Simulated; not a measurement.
The system is Cu.

```
Cu
1.0
     0.00000    1.80750    1.80750
     1.80750    0.00000    1.80750
     1.80750    1.80750    0.00000
Cu
1
Direct
  0.00000 0.00000 0.00000
```

- Program: an electronic-structure code
- Task: relaxation of cell and atoms
- Functional: RPBE
- Dispersion: D3(BJ)
- Potentials or basis: all-electron LAPW, scalar-relativistic
- Basis error allowed: 0.001 eV/atom
- k mesh: 13 × 13 × 13
- Occupations: fermi-dirac, width 0.05 eV
- Spin: no spin polarisation

At the start: volume 11.81 Å³/atom.

**Question.** Where does the relaxation end?

**Answer.** Over 6 steps the energy falls by 252.2 meV/atom and the volume is 9.74 Å³/atom (-17.5 %); space group Fm-3m (No. 225, to 0.05 Å).

Step by step:
```csv
step,energy change (eV),largest force (eV/Å),volume (Å³)
1,0.0000,0.0000,11.81
2,-0.2060,0.0000,10.54
3,-0.2418,0.0000,9.40
4,-0.2522,0.0000,9.75
5,-0.2522,0.0000,9.74
6,-0.2522,0.0000,9.74
```

Final structure:
```cif
data_structure
_symmetry_space_group_name_H-M 'P 1'
_symmetry_Int_Tables_number 1
_cell_length_a 2.3971
_cell_length_b 2.3971
_cell_length_c 2.3971
_cell_angle_alpha 60.000
_cell_angle_beta 60.000
_cell_angle_gamma 60.000
_cell_volume 9.74
loop_
_atom_site_label
_atom_site_type_symbol
_atom_site_fract_x
_atom_site_fract_y
_atom_site_fract_z
_atom_site_occupancy
Cu1 Cu 0.00000 0.00000 0.00000 1
```

Caveat: the volume moved by over 15 %; the volume moved by -18 % from the deposited cell, more than functionals usually miss.

Timing: the RPBE+D3(BJ) cell relaxation behind this took 26 s of wall time on one thread of Arm Neoverse V1, with a peak memory of 0.28 GiB. Command: `dft run input.yaml --threads 1 --pin off --max-ram 3072MiB --backend cpu --events-out ev --progress --plain --runs-dir out`. The host was shared, and the program was a development build.
